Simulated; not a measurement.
Crystal: PbO (Litharge).

```
Pb O
1.0
     3.99000    0.00000    0.00000
     0.00000    3.99000    0.00000
     0.00000    0.00000    5.01000
Pb O
2 2
Direct
  0.50000 0.00000 0.76000
  0.00000 0.50000 0.24000
  0.50000 0.50000 0.00000
  0.00000 0.00000 0.00000
```

Base run:

* Program: an electronic-structure code
* Functional: HSE06 form with a typed share of exact exchange
* Potentials or basis: built-in PAW
* Cutoff: 420 eV (not typed: the program's choice for these potentials)
* k mesh: 4 × 4 × 3
* Occupations: fermi-dirac, width 0.05 eV
* Spin: no spin polarisation

Its results: band gap on the k mesh 1.41 eV, indirect (least direct gap 2.54 eV); pressure 1.4 GPa; largest force 0.275 eV/Å.

Q: The run is repeated on the same cell with these changes: share of exact exchange from 0.1 to 0.2. What comes out?

A: Band gap on the k mesh 1.68 eV, indirect (least direct gap 2.99 eV); pressure -0.1 GPa; largest force 0.527 eV/Å.

Caveats: odd divisions of the mesh miss points on the zone boundary, where band edges often lie, so the gap on the mesh can be too wide; spin-orbit coupling is left out, which as a rule narrows the gap of such compounds by several tenths of an eV; the PAW data sets come from PBE, with cores solved anew for the run's functional, which leaves a small shift of forces and pressure; the thresholds are loose for stress.

A k mesh can miss the band edges.

Run times: two timed runs behind this (inputs of 4 atoms) took 10 s of wall time each, on 2 threads of AMD EPYC 9R45 (Zen 5). Launch command: `dft run input.yaml --threads 2 --pin off --max-ram 5632MiB --backend cpu --events-out ev --progress --plain --runs-dir out`. The hosts were shared, and the program was a development build.
